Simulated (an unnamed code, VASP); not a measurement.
## Li: VASP beside the unnamed code

INCAR

```
SYSTEM = Li
ALGO = Normal ; EDIFF = 1E-8
ENCUT = 520 ; GGA = CA
ISIF = 2 ; ISMEAR = -1
LASPH = .True. ; LCHARG = .False.
LEFG = .True. ; LREAL = .False.
LWAVE = .False. ; NBANDS = 8
NELM = 100 ; PREC = Accurate
SIGMA = 0.08
```

Contents of KPOINTS:

```
k-points
0
Gamma
  16 16 16
  0 0 0
```

Contents of POSCAR:

```
Li
1.0
    0.0000000000      2.1375472270      2.1375472270
    2.1375472270      0.0000000000      2.1375472270
    2.1375472270      2.1375472270      0.0000000000
Li
1
Direct
    0.0000000000      0.0000000000      0.0000000000
```

Input for the unnamed code:

```yaml
crystal:
  lattice:
    - [0.0, 2.137547227, 2.137547227]
    - [2.137547227, 0.0, 2.137547227]
    - [2.137547227, 2.137547227, 0.0]
  atoms:
    - { symbol: Li, position: [0.0, 0.0, 0.0] }
kpoints:
  mp_grid: { grid: [16, 16, 16] }
scf:
  occupations: { method: fermi_dirac, width: 0.08 }
hamiltonian:
  xc: lda
  pseudopotentials: { kind: paw }
output:
  forces: true
  stress: true
  eigenvalues: true
  efg: { contact_densities: true }
```

Change from the starting cell: volume scaled by 0.96, PAW files.

Alike in both runs: task electric field gradients; functional LDA; k mesh 16 × 16 × 16; occupations fermi-dirac, width 0.08 eV; no spin polarisation.

```csv
,VASP,unnamed code
version,VASP 6.6.1,unnamed code
potentials or method,"VASP PAW LDA potentials, release 64 (Li_sv)","PAW with the unnamed code's default frozen-core files, scalar-relativistic"
plane-wave cutoff (eV),520,420
valence electrons in the cell,3,3
```

```csv
,VASP,unnamed code,unnamed code less VASP
Vzz of the field gradient on the site that differs most (V/Å²),0.0,0.0,0.00
```

Time and hardware:

- unnamed code: 1.4 s of wall time on 1 thread of an Arm Neoverse V1, started by `dft run input.yaml --threads 1 --pin off --max-ram 2048MiB --backend cpu --events-out ev --progress --plain --runs-dir out`.

Each run was timed once on a shared host, so it is rough. A run may also have computed things that aren't shown. The unnamed code was a development build. These times show the scale of the cost.
